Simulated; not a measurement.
# ScAl: a film clamped to a substrate

All numbers below come from an electronic-structure code, DFT r2SCAN, scalar-relativistic, plane waves, PAW. Cutoff 500 eV, Γ-centred 14×14×14 k-points, Gaussian smearing of 0.15 eV. No spin polarisation. Energies are free energies at this smearing, counted from the undisturbed cell; pressure is positive in compression.

The starting cell (as given, not relaxed at this level; it stands at 0.0 GPa, and it needn't be the usual structure):

```
Sc Al
1.0
     3.37035    0.00000    0.00000
     0.00000    3.37035    0.00000
     0.00000    0.00000    3.37035
Sc Al
1 1
Cartesian
  1.6852 1.6852 1.6852
  0.0000 0.0000 0.0000
```

The cell (2 atoms, V0 = 38.28 Å³) is strained by p along both x and y and by q along z, fractional coordinates fixed. τp = (1/V0) ∂E/∂p = (σxx + σyy)(1 + p)(1 + q) and τq = (1/V0) ∂E/∂q = σzz(1 + p)², with tension positive.

| p | q | ΔE (meV/atom) | τp (GPa) | τq (GPa) |
| --- | --- | --- | --- | --- |
| 0.000 | 0.000 | 0.00 | 0.05 | 0.02 |
| -0.015 | 0.000 | 4.66 | -5.36 | -2.28 |
| 0.015 | 0.000 | 4.50 | 4.90 | 2.12 |
| 0.000 | -0.015 | 1.32 | -2.17 | -1.53 |
| 0.000 | 0.015 | 1.29 | 2.21 | 1.39 |

Problem. Get the second derivatives of the energy density.

Solution. Central differences give A = ∂τp/∂p = 342 GPa (C11 + C22 + 2 C12), C = ∂τq/∂q = 97 GPa (C33) and the cross term B = ∂τq/∂p = 147 GPa (C13 + C23); ∂τp/∂q = 146 GPa must equal B, and any difference shows higher-order terms. The ions are clamped. In a cubic crystal C11 = C = 97, C12 = B/2 = 73 GPa and A should be 2(C11 + C12) = 341 GPa; the bulk modulus is (C11 + 2 C12)/3 = 81 GPa.

Problem. A film of this crystal grows with z along the normal on a substrate that imposes p. How does its thickness respond, and what does the misfit cost?

Solution. Count p and q from the stress-free cell. A free surface needs τq = 0, so q = −(B/C) p = -1.51 p. The energy density left is (A − B²/C) p²/2 = M p², with the biaxial modulus M = 60 GPa; a misfit of 1 % costs 0.72 meV/atom, against 2.04 meV/atom if the thickness were held.

In a metal these slopes depend on the k mesh and the smearing.

The film relieves most of its misfit energy by changing thickness, the cost at 1 % falling from 2.04 to 0.72 meV/atom. This follows from C12 (73 GPa) lying close to C11 (97 GPa): the crystal resists a change of volume much more strongly than a tetragonal change of shape. The geometry of the CsCl-type cell offers a reason. The nearest Sc–Al contacts run along the body diagonals, and a small tetragonal strain at constant volume leaves their length unchanged to first order. The restoring force must then come largely from more distant neighbours and from the band energy, which probably explains the weak shear resistance.

Clamping the ions costs nothing here, since both sites are inversion centres and homogeneous strain produces no internal displacement. The positive difference C11 − C12 shows resistance to small tetragonal distortion, but doesn't establish that this structure is the ground state. Without C44, neither full elastic stability nor the misfit response of films with other orientations follows.

Cost: 25 of the runs behind this (r2SCAN single point; inputs of 2 atoms) took 11 to 34 s of wall time each (median 27 s), on one thread of Intel Xeon at 2.5 GHz (Skylake/Cascade Lake). Launch command: `dft run input.yaml --threads 1 --pin off --max-ram 2560MiB --backend cpu --events-out ev --progress --plain --runs-dir out`. The hosts were shared with other jobs. The program was a development build.
